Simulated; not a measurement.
**KTaF6: a single-point run**

Wanted: field gradients for KTaF6.

Method: DFT, PBE, plane-wave PAW, default files, scalar-relativistic.

## 1. The structure to begin with

Symmetry: P-4c2, No. 116, tetragonal system. The conventional cell has a = 5.289 Å, b = 5.289 Å, c = 9.972 Å, α = 90.00°, β = 90.00°, γ = 90.00°. Around K (site symmetry -4) lie 4 F at 2.63 Å. Ta (site symmetry 222) has 6 F at 1.93 Å as nearest neighbours. F (site symmetry 2) is surrounded by 1 Ta at 1.93 Å. F (site symmetry 1) is surrounded by 1 Ta at 1.93 Å and 1 K at 2.63 Å.

Coordinates:

```cif
data_structure
_symmetry_space_group_name_H-M 'P 1'
_symmetry_Int_Tables_number 1
_cell_length_a 5.2887
_cell_length_b 5.2887
_cell_length_c 9.9723
_cell_angle_alpha 90.000
_cell_angle_beta 90.000
_cell_angle_gamma 90.000
_cell_volume 278.93
loop_
_atom_site_label
_atom_site_type_symbol
_atom_site_fract_x
_atom_site_fract_y
_atom_site_fract_z
_atom_site_occupancy
K1 K 0.00000 0.00000 0.00000 1
K2 K 0.00000 0.00000 0.50000 1
Ta1 Ta 0.50000 0.50000 0.25000 1
Ta2 Ta 0.50000 0.50000 0.75000 1
F1 F 0.24182 0.24182 0.25000 1
F2 F 0.75818 0.75818 0.25000 1
F3 F 0.24182 0.75818 0.75000 1
F4 F 0.75818 0.24182 0.75000 1
F5 F 0.30716 0.67236 0.11409 1
F6 F 0.69284 0.32764 0.11409 1
F7 F 0.67236 0.69284 0.88591 1
F8 F 0.30716 0.32764 0.61409 1
F9 F 0.32764 0.30716 0.88591 1
F10 F 0.69284 0.67236 0.61409 1
F11 F 0.67236 0.30716 0.38591 1
F12 F 0.32764 0.69284 0.38591 1
```

## 2. The run

Input file input.yaml:

```yaml
crystal:
  lattice:
    - [5.288694, 0.0, 0.0]
    - [0.0, 5.288694, 0.0]
    - [0.0, 0.0, 9.972318]
  atoms:
    - { symbol: K, position: [0.0, 0.0, 0.0] }
    - { symbol: K, position: [0.0, 0.0, 0.5] }
    - { symbol: Ta, position: [0.5, 0.5, 0.25] }
    - { symbol: Ta, position: [0.5, 0.5, 0.75] }
    - { symbol: F, position: [0.24182, 0.24182, 0.25] }
    - { symbol: F, position: [0.75818, 0.75818, 0.25] }
    - { symbol: F, position: [0.24182, 0.75818, 0.75] }
    - { symbol: F, position: [0.75818, 0.24182, 0.75] }
    - { symbol: F, position: [0.307157, 0.672361, 0.11409] }
    - { symbol: F, position: [0.692843, 0.327639, 0.11409] }
    - { symbol: F, position: [0.672361, 0.692843, 0.88591] }
    - { symbol: F, position: [0.307157, 0.327639, 0.61409] }
    - { symbol: F, position: [0.327639, 0.307157, 0.88591] }
    - { symbol: F, position: [0.692843, 0.672361, 0.61409] }
    - { symbol: F, position: [0.672361, 0.307157, 0.38591] }
    - { symbol: F, position: [0.327639, 0.692843, 0.38591] }
kpoints:
  mp_grid: { grid: [4, 3, 3] }
scf:
  occupations: { method: fermi_dirac, width: 0.02 }
  max_iter: 50
hamiltonian:
  xc: pbe
  pseudopotentials: { kind: paw }
output:
  forces: true
  stress: true
  populations: true
  efg:
    quadrupole_moments_barn: { K: 0.0603, Ta: 3.17 }
    contact_densities: true
```

Started as:

```console
$ dft run input.yaml --threads 1 --pin off --max-ram 2560MiB --backend cpu --events-out ev --progress --plain --runs-dir out
```

What happens when this is run?

This run ends as converged, with warnings (gradients without spin orbit, symmetry narrowed by mesh). Its log warns: «crystal.symmetry: narrowed to the stabiliser of the k-point mesh — unitary ops 8 → 4; excluded 4 operations that carry a point of the 4×3×3 mesh (shift [0, 0 ...»

Look at the input: kpoints.mp_grid.grid is [4, 3, 3]. What could go wrong: uneven k-mesh. It still converged here, which does not make the setting sound.

The test: set kpoints.mp_grid.grid to [4, 4, 2].

Of two timed runs behind this (inputs of 16 atoms), the shorter took 23 s of wall time and the longer 24 s, on one thread of Intel Xeon Platinum 8375C (Ice Lake). The hosts were shared, and the program was a development build.
